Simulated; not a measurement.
Input and command of a plane-wave DFT calculation:

```yaml
crystal:
  lattice:
    - [-1.4467282279, 2.5058067954, -2.8106924599]
    - [1.4467282279, -2.5058067954, -2.8106924599]
    - [-4.3401846836, -2.5058067955, 0.0]
  atoms:
    - { symbol: Mo, position: [0.25, 0.75, 0.5] }
    - { symbol: W, position: [0.75, 0.25, 0.5] }
    - { symbol: Mo, position: [0.5, 0.5, 1.0] }
    - { symbol: Mo, position: [0.0, 0.0, 1.0] }
    - { symbol: C, position: [0.0, 0.5, 0.1666666667] }
    - { symbol: C, position: [0.5, 0.0, 0.1666666667] }
    - { symbol: C, position: [0.25, 0.25, 0.6666666667] }
    - { symbol: C, position: [0.75, 0.75, 0.6666666667] }
basis:
  ecutwfc: 420
kpoints:
  mp_grid: { grid: [10, 10, 8] }
hamiltonian:
  xc: pbesol
scf:
  occupations: { method: gaussian, width: 0.1 }
output:
  forces: true
  stress: true
  eigenvalues: true
relax:
  adjacent_minimum: "off"
  f_tol: 0.015
  max_steps: 60
  cell: { stress_tol: 0.15 }
```

```bash
dft run input.yaml --threads 1 --pin off --max-ram 2560MiB --backend cpu --events-out ev --progress --plain --runs-dir out
```

Processor: Arm Neoverse N1, 1 thread, on a host shared with other jobs.

**Question.** Estimate time, memory and problem size.

**Answer.** About 6.7 min on 1 thread of Arm Neoverse N1, on a shared host, peak memory 0.65 GiB. It solves 44 bands at 155 k points (the mesh reduced by symmetry) with about 1597 plane waves (on the last cell), in 25 SCF iterations over 4 ionic steps.
